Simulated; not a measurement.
# SiO2 (Cristobalite) (P4_12_12): notebook

One crystal, SiO2 (Cristobalite), is run at these levels: RPBE, r2SCAN+D3(BJ), PBE; tasks: relaxation of cell and atoms, single point.

All numbers are computed with an electronic-structure code; they aren't measurements. Logs are shortened: lines on timing, memory, paths and dates and some standing lists are left out, and cuts for length are marked.

## (1) The crystal as given

It takes space group P4_12_12 (No. 92, tetragonal). Conventional cell: a = 4.982 Å, b = 4.982 Å, c = 6.963 Å, α = 90.00°, β = 90.00°, γ = 90.00°. Si (site symmetry 2) has 4 O at 1.60 to 1.61 Å as nearest neighbours. Around O (site symmetry 1) lie 2 Si at 1.60 to 1.61 Å.

## (2) Relaxation of cell and atoms, RPBE

File input.yaml:

```yaml
crystal:
  lattice:
    - [4.982, 0.0, 0.0]
    - [0.0, 4.982, 0.0]
    - [0.0, 0.0, 6.963]
  atoms:
    - { symbol: Si, position: [0.79897, 0.20103, 0.75] }
    - { symbol: Si, position: [0.70103, 0.70103, 0.5] }
    - { symbol: Si, position: [0.20103, 0.79897, 0.25] }
    - { symbol: Si, position: [0.29897, 0.29897, 0.0] }
    - { symbol: O, position: [0.10347, 0.23989, 0.82187] }
    - { symbol: O, position: [0.26011, 0.60347, 0.07187] }
    - { symbol: O, position: [0.89653, 0.76011, 0.32187] }
    - { symbol: O, position: [0.73989, 0.39653, 0.57187] }
    - { symbol: O, position: [0.60347, 0.26011, 0.92813] }
    - { symbol: O, position: [0.76011, 0.89653, 0.67813] }
    - { symbol: O, position: [0.39653, 0.73989, 0.42813] }
    - { symbol: O, position: [0.23989, 0.10347, 0.17813] }
hamiltonian:
  xc: rpbe
  pseudopotentials: { kind: paw }
kpoints:
  mp_grid: { grid: [6, 6, 4] }
scf:
  occupations: { method: fermi_dirac, width: 0.05 }
output:
  forces: true
  stress: true
  eigenvalues: true
relax:
  f_tol: 0.01
  max_steps: 40
  cell: { stress_tol: 0.05 }
```

Potentials or basis: built-in PAW.

The run is started by

```
$ dft run input.yaml --threads 4 --pin off --max-ram 11264MiB --backend cpu --events-out ev --progress --plain --runs-dir out
```

The program printed:

```text
Warning: RAYON_NUM_THREADS=4 ignored (pool sized by the plan → 4); use --threads N
Engine: dft, aarch64-unknown-linux-gnu
Pseudopotentials: kind: paw
Pseudopotential: Si, paw, valence charge 4, recommended cutoff 420 eV (normal), Si.paw
Pseudopotential: O, paw, valence charge 6, recommended cutoff 420 eV (normal), O.paw
Functional definition: RPBE
  parameter kappa = 0.804
  parameter beta = 0.06672455060314922
  exchange = rpbe_x(kappa = kappa, mu = beta*pi^2/3)
  correlation = pbe_c(beta = beta)
Crystal: 12 atoms, lattice volume = 172.824 Å³
Basis set: ecut = 420 eV, 3387 PW (Γ), exchange–correlation on 72×72×96 points (8 copies of the dense FFT grid, shifted against one another)
Bands: 44, of which v1, the nominal top of the filled ones, is band 32 counted from 1 (31 counted from 0)
Symmetry: 8 space group operations
Space group: P41212 (ITA 92), of the structure as read, at distance tolerance 5.6e-5 Å
k-points: 30 of 144 (time reversal used)
Non-local potential: Si, projectors of the file, l = 0: 2, l = 1: 2, l = 2: 2
Non-local potential: O, projectors of the file, l = 0: 2, l = 1: 2, l = 2: 1
PAW form: soft (Blöchl's): semilocal exchange-correlation on the pseudo side does not see the compensation charge
PAW frozen core: Si, regenerated for the run's functional, and the local potential with it (the file was generated under x = pbe(κ = 0.804, μ = 0.2195149727645171), c = pbe(β = 0.06672455060314922))
PAW frozen core: O, regenerated for the run's functional, and the local potential with it (the file was generated under x = pbe(κ = 0.804, μ = 0.2195149727645171), c = pbe(β = 0.06672455060314922))
PAW one-centre angular grid: Si, 110 points (default); XC on 64 Gauss nodes
PAW one-centre angular grid: O, 110 points (default); XC on 64 Gauss nodes
Initial density: superposition of atomic densities (neutral atoms: chi_scale 0, normalization atom), corrected by the library's trained network
Initial wavefunctions: pseudopotential atomic-orbital guess
Functional: x = rpbe, c = pbe(β = 0.06672455060314922)
SCF iter   1: F=—  HF=-7122.669314 eV  |F-HF|=—  |Δ(HF+E_count)|=         —  Δρ=3.05e-3  dr2=1.38e-2  ethr=1.77e-3  ⟨swp⟩=6.9  Hψ=6993  notcnv=0  defer=40
preconditioner: auto → Resta (q_TF=auto, 2.312 Å⁻¹)  ε∞=2.8  [insulator: Δε(μ)=6.001 eV  Ē_g=17.018 eV  σ=0.050 eV  W_gap=1.00  n_scr=36 (ndim 8)  ℏωp=22.6 eV  f_vac=0.232  D(μ)=0.00/eV (n_scr^D=0)  ε∞_Penn≈2.8]
SCF iter   2: F=—  HF=-7122.670127 eV  |F-HF|=—  |Δ(HF+E_count)|=   8.13e-4  Δρ=1.61e-3  dr2=2.11e-3  ethr=2.15e-5  ⟨swp⟩=2.1  Hψ=2437  notcnv=0  defer=118
SCF iter   3: F=—  HF=-7122.671151 eV  |F-HF|=—  |Δ(HF+E_count)|=   1.02e-3  Δρ=4.88e-4  dr2=3.72e-4  ethr=3.30e-6  ⟨swp⟩=1.0  Hψ=1153  notcnv=0  defer=118
SCF iter   4: F=—  HF=-7122.671222 eV  |F-HF|=—  |Δ(HF+E_count)|=   7.16e-5  Δρ=7.77e-5  dr2=1.16e-5  ethr=5.81e-7  ⟨swp⟩=2.5  Hψ=2124  notcnv=0  defer=118
SCF iter   5: F=—  HF=-7122.671911 eV  |F-HF|=—  |Δ(HF+E_count)|=   6.89e-4  Δρ=1.30e-5  dr2=2.34e-7  ethr=1.82e-8  ⟨swp⟩=2.0  Hψ=2043  notcnv=0  defer=118
SCF iter   6: F=-7122.671911 eV  HF=-7122.671911 eV  |F-HF|=7.68e-9  |Δ(HF+E_count)|=   2.09e-8  Δρ=2.32e-6  dr2=6.59e-9  ethr=1.56e-10  ⟨swp⟩=12.4  Hψ=6835  notcnv=0
SCF 1 converged in 6 iterations: F = -7122.671911 eV  dr2 = 6.59e-9
relax step   1: F+E_penalty+E_count = -7122.67191118 eV  Δ(F+E_penalty+E_count) = +0.000e0 eV  max|allowed force component| = 5.086e-1 eV/Å  Δτ_max = 0.0000 Å  P = +9.118 GPa  Ω = 172.824 Å³  (6 SCF iters, dr2 threshold 1.00e-7 eV, accepted)
Crystal: 12 atoms, lattice volume = 177.998 Å³
Basis set: ecut = 420 eV, 3507 PW (Γ), exchange–correlation on 72×72×96 points (8 copies of the dense FFT grid, shifted against one another)
Initial density: handed on by an earlier stage of this run
Initial wavefunctions: those handed on with the density
iter 1 solved again at ethr=9.53e-5 eV; its pass at ethr=3.10e-3 eV (dr2=6.10e-2 eV) is discarded
SCF iter   1: F=—  HF=-7122.863934 eV  |F-HF|=—  |Δ(HF+E_count)|=         —  Δρ=6.09e-3  dr2=5.98e-2  ethr=9.53e-5  ⟨swp⟩=2.7  Hψ=5826  notcnv=0
preconditioner: auto → Resta (q_TF=auto, 2.301 Å⁻¹)  ε∞=2.8  [insulator: Δε(μ)=5.704 eV  Ē_g=16.678 eV  σ=0.050 eV  W_gap=1.00  n_scr=36 (ndim 8)  ℏωp=22.3 eV  f_vac=0.255  D(μ)=0.00/eV (n_scr^D=0)  ε∞_Penn≈2.8]
SCF iter   2: F=—  HF=-7122.846312 eV  |F-HF|=—  |Δ(HF+E_count)|=   1.76e-2  Δρ=2.19e-3  dr2=6.03e-3  ethr=9.34e-5  ⟨swp⟩=2.2  Hψ=2407  notcnv=0
SCF iter   3: F=—  HF=-7122.844629 eV  |F-HF|=—  |Δ(HF+E_count)|=   1.68e-3  Δρ=9.96e-4  dr2=1.67e-3  ethr=9.42e-6  ⟨swp⟩=1.4  Hψ=1521  notcnv=0
SCF iter   4: F=—  HF=-7122.844018 eV  |F-HF|=—  |Δ(HF+E_count)|=   6.11e-4  Δρ=1.37e-4  dr2=2.54e-5  ethr=2.61e-6  ⟨swp⟩=3.0  Hψ=2607  notcnv=0
SCF iter   5: F=—  HF=-7122.844717 eV  |F-HF|=—  |Δ(HF+E_count)|=   6.99e-4  Δρ=2.75e-5  dr2=6.65e-7  ethr=1.87e-9  ⟨swp⟩=8.5  Hψ=7948  notcnv=0
SCF iter   6: F=-7122.844717 eV  HF=-7122.844717 eV  |F-HF|=1.13e-8  |Δ(HF+E_count)|=   1.17e-7  Δρ=4.70e-6  dr2=2.65e-8  ethr=1.04e-9  ⟨swp⟩=2.0  Hψ=4868  notcnv=0
SCF 2 converged in 6 iterations: F = -7122.844717 eV  dr2 = 2.65e-8
relax step   2: F+E_penalty+E_count = -7122.84471690 eV  Δ(F+E_penalty+E_count) = -1.728e-1 eV  max|allowed force component| = 2.507e-1 eV/Å  Δτ_max = 0.0130 Å  P = +4.498 GPa  Ω = 177.998 Å³  energy of the carried Pulay correction = -1.466e-2 eV  (6 SCF iters, dr2 threshold 1.20e-6 eV, accepted)
[... 89 lines left out ...]
SCF iter   2: F=—  HF=-7122.953195 eV  |F-HF|=—  |Δ(HF+E_count)|=   1.62e-3  Δρ=1.08e-4  dr2=1.90e-6  ethr=1.43e-8  ⟨swp⟩=2.8  Hψ=2656  notcnv=0
SCF iter   3: F=—  HF=-7122.954116 eV  |F-HF|=—  |Δ(HF+E_count)|=   9.21e-4  Δρ=2.13e-5  dr2=1.07e-7  ethr=2.96e-9  ⟨swp⟩=2.6  Hψ=2317  notcnv=0
SCF iter   4: F=—  HF=-7122.954148 eV  |F-HF|=—  |Δ(HF+E_count)|=   3.20e-5  Δρ=3.00e-6  dr2=9.95e-9  ethr=1.67e-10  ⟨swp⟩=2.0  Hψ=2280  notcnv=0
SCF iter   5: F=—  HF=-7122.954148 eV  |F-HF|=—  |Δ(HF+E_count)|=   3.50e-9  Δρ=5.33e-7  dr2=1.01e-9  ethr=1.55e-11  ⟨swp⟩=2.0  Hψ=2040  notcnv=0
SCF iter   6: F=-7122.954148 eV  HF=-7122.954148 eV  |F-HF|=3.01e-10  |Δ(HF+E_count)|=   2.46e-9  Δρ=1.36e-7  dr2=5.49e-11  ethr=1.00e-12  ⟨swp⟩=7.3  Hψ=5858  notcnv=0
SCF 10 converged in 6 iterations: F = -7122.954148 eV  dr2 = 5.49e-11
relax step  10: F+E_penalty+E_count = -7122.95414782 eV  Δ(F+E_penalty+E_count) = -1.349e-2 eV  max|allowed force component| = 1.387e-3 eV/Å  Δτ_max = 0.0000 Å  P = +0.023 GPa  Ω = 189.309 Å³  stress off target by 2.91e-2 GPa  SCF on the basis re-selected at this cell (its energy is not comparable with the rows above)  (6 SCF iters)
basis re-selected at this cell: Δ(F+E_penalty+E_count) = -1.349e-2 eV, ΔP = +0.052 GPa vs the last step (what re-selecting the basis moved, of the pressure what is left beyond the Pulay correction that the steps carried, after the strain that the cell walked since its last selection, with what the two solves' SCF thresholds leave and, on support functions, any second-order correction that the steps lacked; it is no measure of the basis error at this ecutwfc). This SCF's stress stands 2.91e-2 GPa from its target on what of the cell is left free (relax.cell.stress_tol is 5.00e-2 GPa) and its largest allowed force component is 1.39e-3 eV/Å (relax.f_tol is 1.00e-2 eV/Å): within both
SCF converged after 6 iterations
Free energy (F): -7122.954148 eV
Harris-Foulkes:  -7122.954148 eV  (|F-HF|=3.01e-10)
Internal energy: -7122.954148 eV  (E = F + TS)
E sigma→0 (E₀):  -7122.954148 eV
Fermi energy:    3.618853 eV
--- Per-component energies (eV) ---
  E_band       = -388.545294
  E_kinetic    = 1605.729524
  E_local      = -4761.607765  (includes V_loc(G=0)·N_el)
  E_nonlocal   = 468.772058
  E_hartree    = 1772.624023
  E_xc         = -819.154784
  E_vxc        = -947.297322  (∫ρ·V_xc dr)
  E_paw        = -3346.322726  (= ΣΔE_a)
  E_vpaw       = -299.409957  (= ΣTr[D̂ρ^β])
  E_aug_tail   = 0.020450  (compensation charges beyond the density's cutoff)
  E_ewald      = -2042.751786
  E_core_change = -0.263143  (= ΣΔE_core)
  E_smearing   = -0.000000  (= −TS)
  E_closure    = 0.000000  (closes the sum)
  Σ components = -7122.954148   (vs F -7122.954148, Δ=0.00e0)
--- Forces (eV/Å), atoms counted from 1 ---
  atom   1  Si    -0.00127179     0.00127179    -0.00000000
  atom   2  Si     0.00127179     0.00127179     0.00000000
  atom   3  Si     0.00127179    -0.00127179    -0.00000000
  atom   4  Si    -0.00127179    -0.00127179     0.00000000
  atom   5  O     -0.00018968     0.00000165     0.00138663
  atom   6  O     -0.00000165    -0.00018968     0.00138663
  atom   7  O      0.00018968    -0.00000165     0.00138663
  atom   8  O      0.00000165     0.00018968     0.00138663
  atom   9  O     -0.00018968    -0.00000165    -0.00138663
  atom  10  O     -0.00000165     0.00018968    -0.00138663
  atom  11  O      0.00018968     0.00000165    -0.00138663
  atom  12  O      0.00000165    -0.00018968    -0.00138663
  max |Σ_I F_I| component: 1.79e-17 eV/Å
--- Stress (GPa, compression-positive) ---
        0.020445      -0.000000      -0.000000
       -0.000000       0.020445      -0.000000
       -0.000000      -0.000000       0.029130
  P = ⅓ Tr σ = 0.0233 GPa (0.233 kbar)
--- Band table (eV; the first three rows and the last of 30) ---
  k-point 0: bands = ["-18.4904", "-17.6583", "-17.6583", "-16.5726", "-16.5532", "-16.5526", "-16.5375", "-16.5375", "-8.7011", "-6.5941", "-6.5941", "-4.8537", "-4.7963", "-4.7963", "-4.3480", "-4.2231", "-1.9496", "-1.9496", "-1.9287", "-1.4680", "-1.4393", "-1.1861", "-1.0026", "-0.9541", "-0.9541", "-0.4541", "-0.4541", "-0.2920", "0.1461", "0.5697", "0.5697", "0.8002", "6.3558", "9.5182", "9.5182", "9.6330", "9.6330", "10.0716", "10.3008", "11.5043", "11.5043", "11.7919", "11.8393", "11.9386"]
  k-point 1: bands = ["-18.4325", "-17.9972", "-17.2849", "-16.6706", "-16.5511", "-16.5498", "-16.5404", "-16.5391", "-8.5286", "-7.3664", "-5.8635", "-4.9618", "-4.7615", "-4.7064", "-4.4357", "-4.3157", "-1.9187", "-1.8869", "-1.8522", "-1.4136", "-1.3683", "-1.1649", "-1.1507", "-1.0105", "-0.9888", "-0.8468", "-0.1679", "-0.0180", "0.1966", "0.4063", "0.5202", "0.6920", "6.6772", "8.5979", "9.6837", "9.8878", "10.1681", "10.2128", "10.2163", "11.1546", "11.1619", "11.5495", "11.7701", "12.1515"]
  k-point 2: bands = ["-18.2635", "-18.2635", "-16.9317", "-16.9317", "-16.5460", "-16.5460", "-16.5442", "-16.5442", "-8.0513", "-8.0513", "-5.2971", "-5.2971", "-4.6170", "-4.6170", "-4.5200", "-4.5200", "-1.8651", "-1.8651", "-1.5939", "-1.5939", "-1.1981", "-1.1981", "-1.1038", "-1.1038", "-1.0841", "-1.0841", "0.1068", "0.1068", "0.3240", "0.3240", "0.4145", "0.4145", "7.5167", "7.5167", "10.0926", "10.0926", "10.2233", "10.2233", "10.7050", "10.7050", "10.8548", "10.8548", "12.1083", "12.1083"]
  k-point 29: bands = ["-17.6382", "-17.6382", "-17.6382", "-17.6382", "-16.5855", "-16.5855", "-16.5855", "-16.5855", "-6.6139", "-6.6139", "-6.6139", "-6.6139", "-4.2603", "-4.2603", "-4.2603", "-4.2603", "-2.0113", "-2.0113", "-2.0113", "-2.0113", "-1.3106", "-1.3106", "-1.3106", "-1.3106", "-0.5020", "-0.5020", "-0.5020", "-0.5020", "0.1573", "0.1573", "0.1573", "0.1573", "9.8247", "9.8247", "9.8247", "9.8247", "10.3197", "10.3197", "10.3197", "10.3197", "11.1064", "11.1064", "11.1064", "11.1064"]
--- Relaxed structure (8 steps of the walk, 8 accepted, 2 SCFs on fresh bases) ---
  F+E_penalty+E_count = -7122.95414782 eV   max|allowed force component| = 1.387e-3 eV/Å   (the final SCF, on the basis selected at the relaxed cell)
  cell:  # Å, volume = 189.3087 Å³
    - [5.135234755686971, 9.043479637361541e-34, -8.538071042439003e-18]
    - [1.5933749837256047e-33, 5.135234755686971, 8.635314460111709e-35]
    - [-1.1933076810217342e-17, 1.2068987252352916e-34, 7.178768684854883]
  atoms:
    - { symbol: Si, position: [0.7905557067647763, 0.2094442932352237, 0.75] }
    - { symbol: Si, position: [0.7094442932352237, 0.7094442932352237, 0.5] }
    - { symbol: Si, position: [0.2094442932352237, 0.7905557067647763, 0.25] }
    - { symbol: Si, position: [0.2905557067647763, 0.2905557067647763, 1.9824133437744786e-19] }
    - { symbol: O, position: [0.08705667466651593, 0.24231026794032037, 0.8287751511534021] }
    - { symbol: O, position: [0.25768973205967965, 0.5870566746665159, 0.07877515115340213] }
    - { symbol: O, position: [0.9129433253334842, 0.7576897320596798, 0.32877515115340206] }
    - { symbol: O, position: [0.7423102679403203, 0.41294332533348405, 0.5787751511534022] }
    - { symbol: O, position: [0.5870566746665159, 0.25768973205967965, 0.9212248488465979] }
    - { symbol: O, position: [0.7576897320596798, 0.9129433253334842, 0.6712248488465978] }
    - { symbol: O, position: [0.41294332533348405, 0.7423102679403203, 0.4212248488465979] }
    - { symbol: O, position: [0.24231026794032037, 0.08705667466651593, 0.17122484884659786] }
```

Wall time 73 s (4 threads of Arm Neoverse V1, shared host); peak memory 0.56 GiB.

What came out:

- Free energy: -7122.9541 eV
- Relaxed volume: 15.78 Å³/atom
- Relaxed cell: a = 5.135 Å, b = 5.135 Å, c = 7.179 Å, α = 90.00°, β = 90.00°, γ = 90.00°
- Space group after relaxing (to 0.05 Å): P4_12_12 (No. 92)
- Energy gained by relaxing: 23.5 meV/atom
- Ionic steps: 10
- Pressure after relaxing: 0.0 GPa
- Band gap on the k mesh: 5.56 eV, direct

The path:
| step | energy change (eV) | largest force (eV/Å) | volume (Å³) |
| --- | --- | --- | --- |
| 1 | 0.0000 | 0.5452 | 172.82 |
| 2 | -0.1728 | 0.2652 | 178.00 |
| 3 | -0.2260 | 0.0216 | 183.64 |
| 4 | -0.2251 | 0.0051 | 184.23 |
| 5 | -0.2234 | 0.0105 | 184.95 |
| 6 | -0.2750 | 0.0103 | 184.95 |
| 7 | -0.2729 | 0.0043 | 187.68 |
| 8 | -0.2701 | 0.0143 | 188.79 |
| 9 | -0.2687 | 0.0018 | 189.31 |
| 10 | -0.2822 | 0.0018 | 189.31 |

Final structure:
```
Si O
1.0
     5.13523    0.00000    0.00000
     0.00000    5.13523    0.00000
     0.00000    0.00000    7.17877
Si O
4 8
Cartesian
  4.0597 1.0755 5.3841
  3.6432 3.6432 3.5894
  1.0755 4.0597 1.7947
  1.4921 1.4921 0.0000
  0.4471 1.2443 5.9496
  1.3233 3.0147 0.5655
  4.6882 3.8909 2.3602
  3.8119 2.1206 4.1549
  3.0147 1.3233 6.6133
  3.8909 4.6882 4.8186
  2.1206 3.8119 3.0239
  1.2443 0.4471 1.2292
```

Caveat: the plane-wave basis is chosen anew once the cell has moved, so the energies of steps on either side of that aren't comparable; the pressure holds a Pulay correction of +0.4 GPa for the finite cutoff; the PAW data sets come from PBE, with cores solved anew for the run's functional, which leaves a small shift of forces and pressure.

(Continued in part 2 of 2.)
